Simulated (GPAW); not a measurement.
The system is Sn2Pt.

```
Pt Sn
1.0
     0.00000    3.21250    3.21250
     3.21250    0.00000    3.21250
     3.21250    3.21250    0.00000
Pt Sn
1 2
Cartesian
  0.0000 0.0000 0.0000
  4.8187 4.8187 4.8187
  1.6062 1.6062 1.6062
```

Base run:

| Item | Value |
| --- | --- |
| Program | GPAW 26.7.0 |
| Functional | r2SCAN |
| Potentials or basis | GPAW PAW data sets (gpaw-data 1.2.1) |
| Cutoff | 600 eV |
| Basis | pw |
| k mesh | 7 × 7 × 7 |
| Occupations | fermi-dirac, width 0.05 eV |
| Spin | no spin polarisation |

Its results: band gap on the k mesh none (metal or under the smearing width); pressure 3.4 GPa.

Problem. After a change of settings the same cell gave: band gap on the k mesh none (metal or under the smearing width); pressure -0.4 GPa. Which change was it?
A. potentials or basis from GPAW PAW data sets (gpaw-data 1.2.1) to GPAW PAW data sets (gpaw-data 1.2.1), other valence; cutoff from 600 eV to 450 eV; k mesh from 7 × 7 × 7 to 6 × 6 × 6; valence electrons from 44 to 38
B. functional from r2SCAN to SCAN
C. functional from r2SCAN to LDA; potentials or basis from GPAW PAW data sets (gpaw-data 1.2.1) to the program's PAW data sets (release 1.2.1) made for this functional

Solution. B.

Caveats: the PAW data sets were made with another functional, which shifts forces and pressure a little.

Not every run made on this cell is shown here.

Timing: 6 timed runs behind this (inputs of 3 atoms) took 20 s to 22 min of wall time each (median 67 s), on 1 to 4 threads or MPI ranks of various AMD EPYC, Arm Neoverse and Intel Xeon processors. Among them: LDA single point, 20 s on one thread; SCAN single point, 70 s on one thread. The times give a sense of scale, and aren't a controlled comparison. The hosts were shared with other jobs, which can slow a run.
